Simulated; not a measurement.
Rb3NaW2O8 — field gradients at the nuclei

The cell is a computed structure from the Materials Project (it need not be an observed phase), taken as it stands.

Space group P-3m1 (No. 164); a = 6.3581, c = 8.0229 Å, γ = 120.00°.

| site | Wyckoff | site symmetry | x | y | z |
| --- | --- | --- | --- | --- | --- |
| Rb1 | 1b | -3m. | 0.0000 | 0.0000 | 0.5000 |
| Rb2 | 2d | 3m. | 0.6667 | 0.3333 | 0.1686 |
| Na | 1a | -3m. | 0.0000 | 0.0000 | 0.0000 |
| W | 2d | 3m. | 0.6667 | 0.3333 | 0.7237 |
| O7 | 6i | .m. | 0.8215 | 0.6430 | 0.8046 |
| O13 | 2d | 3m. | 0.6667 | 0.3333 | 0.4986 |

One atom of each set is listed.

Method: Kohn–Sham DFT, PBE, plane waves and PAW, scalar-relativistic, 420 eV cutoff, Γ-centred 4×4×3 k-points, Fermi–Dirac smearing 0.02 eV.

V_zz is the principal component of the electric field gradient with the largest magnitude, η = (V_xx − V_yy)/V_zz and C_Q = eQV_zz/h.

⁸⁷Rb: I = 3/2, Q = 133.5 mb; 23Na: I = 3/2, Q = 104.0 mb; O-17: I = 5/2, Q = -25.58 mb. Q values from Pyykkö, Mol. Phys. 116, 1328 (2018).

```tsv
site	atoms	first shell	V_zz (10²¹ V/m²)	η	C_Q (MHz)
Rb1	1	12 O at 3.14–3.67 Å	-4.55	0.00	-14.7
Rb2	2	1 O at 2.65 Å; also 6 O at 3.19 Å	-2.01	0.00	-6.49
Na	1	6 O at 2.51 Å	-0.41	0.00	-1.03
W	2	4 O at 1.81–1.82 Å	-8.14	0.00	–
O7	6	1 W at 1.82 Å; also 1 Na at 2.51 Å, 3 Rb at 3.14–3.19 Å	1.49	0.53	-0.920
O13	2	1 W at 1.81 Å; also 1 Rb at 2.65 Å	0.78	0.00	-0.483
```

An axis of threefold or higher order runs through Rb1, Rb2, Na, W and O13, so V_zz lies along it and η is zero. At O7 V_zz points along its bond to W (within 8°).

W has no stable isotope with a ground-state quadrupole moment in the table, so no C_Q is given.

The largest force is 1.2 eV/Å, so the atoms aren't at the calculated equilibrium and relaxing them would move these values. Without spin–orbit coupling the gradients at and beside W can be off by some per cent, at some sites by more.

The run behind this (14 atoms in its input) needed 13 s (wall time) on one thread of Intel Xeon Platinum 8375C (Ice Lake). The command was `dft run input.yaml --threads 1 --pin off --max-ram 2560MiB --backend cpu --events-out ev --progress --plain --runs-dir out`. The host was shared with other jobs. The program was a development build.
